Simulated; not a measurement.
# CsMgPO₄, one structure, two calculations

Cell: an entry of the Crystallography Open Database (COD) whose atoms were relaxed with PBE, the cell held.

```cif
data_CsMgPO4
_symmetry_space_group_name_H-M 'P2_1/c'
_symmetry_Int_Tables_number 14
_cell_length_a 5.5034
_cell_length_b 8.9550
_cell_length_c 10.9927
_cell_angle_alpha 90.000
_cell_angle_beta 119.354
_cell_angle_gamma 90.000
loop_
_atom_site_label
_atom_site_type_symbol
_atom_site_symmetry_multiplicity
_atom_site_Wyckoff_symbol
_atom_site_fract_x
_atom_site_fract_y
_atom_site_fract_z
Cs Cs 4 e 0.5428 0.9969 0.7902
Mg Mg 4 e 0.1604 0.8182 0.4198
P P 4 e 0.8246 0.7036 0.0850
O13 O 4 e 0.5287 0.7620 0.9793
O17 O 4 e 0.8980 0.7579 0.2327
O21 O 4 e 0.0370 0.7671 0.0436
O25 O 4 e 0.8308 0.5317 0.0829
```

One atom of each set is listed.

First run. The numbers come from a DFT calculation (PBE, plane waves and PAW, scalar-relativistic, 420 eV cutoff, Γ-centred 4×3×2 k-points, Fermi–Dirac smearing 0.02 eV).

```csv
site,V_zz (10²¹ V/m²),η
Cs,2.47,0.89
Mg,0.47,0.30
P,0.21,0.71
O13,8.88,0.08
O17,9.13,0.10
O21,8.73,0.08
O25,9.25,0.02
```

Second run. The same atoms and settings, except that the functional is PBEsol.

(1) What does the second run give?

## Answers

(1) 

```csv
site,V_zz,η,change of V_zz
Cs,2.41,0.82,-0.06
Mg,0.45,0.28,-0.02
P,0.21,0.73,0.00
O13,8.64,0.08,-0.24
O17,8.91,0.11,-0.22
O21,8.51,0.08,-0.22
O25,9.01,0.01,-0.24
```

The largest change of V_zz is on O25, from 9.25 to 9.01. In per cent, |V_zz| changes by -2 on Cs, -3 to -2 on O (all sites that start above 0.5).

Without spin–orbit coupling (the program notes it for Cs) the gradients can shift by some per cent, and by up to a factor of two, as the program warns. The database positions were far from equilibrium, so the relaxed structure may not be the compound's real one.

Cost: of two timed runs behind this (inputs of 28 atoms), the shorter needed 39 s of wall time and the longer 3.5 min, on one thread of Intel Xeon 6975P-C (Granite Rapids). Launch command: `dft run input.yaml --threads 1 --pin off --max-ram 3072MiB --backend cpu --events-out ev --progress --plain --runs-dir out`. The hosts were shared, so the times are rough. The program was a development build.
